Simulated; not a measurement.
A 14-atom cell of Zn₂SnO₄ (Imma) from a materials database was relaxed with 3 functionals, cell and atoms free, the symmetry of the start kept (meshes: PBE 6×6×6, r2SCAN 6×6×6, PBEsol 6×6×6). Spin-unpolarised throughout; all numbers are computed.

The r2SCAN result:
```cif
data_structure
_symmetry_space_group_name_H-M 'Imma'
_symmetry_Int_Tables_number 74
_cell_length_a 5.9945
_cell_length_b 6.2351
_cell_length_c 8.6760
_cell_angle_alpha 90.000
_cell_angle_beta 90.000
_cell_angle_gamma 90.000
_cell_volume 324.28
loop_
_atom_site_label
_atom_site_type_symbol
_atom_site_symmetry_multiplicity
_atom_site_Wyckoff_symbol
_atom_site_fract_x
_atom_site_fract_y
_atom_site_fract_z
_atom_site_occupancy
Zn1 Zn 4 e 0.00000 0.75000 0.14112 1
Zn2 Zn 4 c 0.25000 0.25000 0.25000 1
Sn1 Sn 4 b 0.50000 0.00000 0.00000 1
O1 O 8 h 0.50000 0.01679 0.23472 1
O2 O 8 i 0.26666 0.25000 0.00084 1
```

It is orthorhombic, Imma (No. 74); conventional cell a = 5.994 Å, b = 6.235 Å, c = 8.676 Å, 11.58 Å³ an atom. Zn is surrounded by 4 O at 1.98–2.02 Å; Zn is surrounded by 6 O at 2.09–2.16 Å; Sn is surrounded by 6 O at 2.04–2.09 Å; O is surrounded by 3 Zn at 1.98–2.09 Å and 1 Sn at 2.04 Å; O is surrounded by 2 Zn at 2.02–2.16 Å and 2 Sn at 2.09 Å.

(1) How does the cell change with PBEsol?

(2) How does the cell change with PBE?

(3) Held at the r2SCAN cell, what mean stress does PBE find, and does its sign point to its own minimum?

## Answers

(1) a = 5.993 Å, b = 6.243 Å, c = 8.672 Å; the volume differs by 0.0 % from r2SCAN's. Around Zn lie 4 O at 1.98–2.02 Å; around Zn lie 6 O at 2.09–2.16 Å; around Sn lie 6 O at 2.05–2.10 Å (further sites aren't listed).

(2) a = 6.086 Å, b = 6.314 Å, c = 8.800 Å; the volume differs by +4.3 % from r2SCAN's. Around Zn lie 4 O at 2.01–2.05 Å; around Zn lie 6 O at 2.12–2.20 Å; around Sn lie 6 O at 2.07–2.12 Å (further sites aren't listed).

(3) Yes. PBE +7.07 GPa, and its relaxed volume is +4.3 % from r2SCAN's. Compression counts positive, so a positive stress asks for a larger cell.

Wall-clock times with 14 atoms in the input: PBE band structure, 15 s; PBEsol relaxation, 27 s; r2SCAN relaxation, 31 s; PBE relaxation, 32 s. They ran on one NVIDIA H100 GPU, with 2 threads of AMD EPYC 7R13 (Zen 3). This isn't a like-for-like benchmark. The hosts were shared, and the program was a development build.
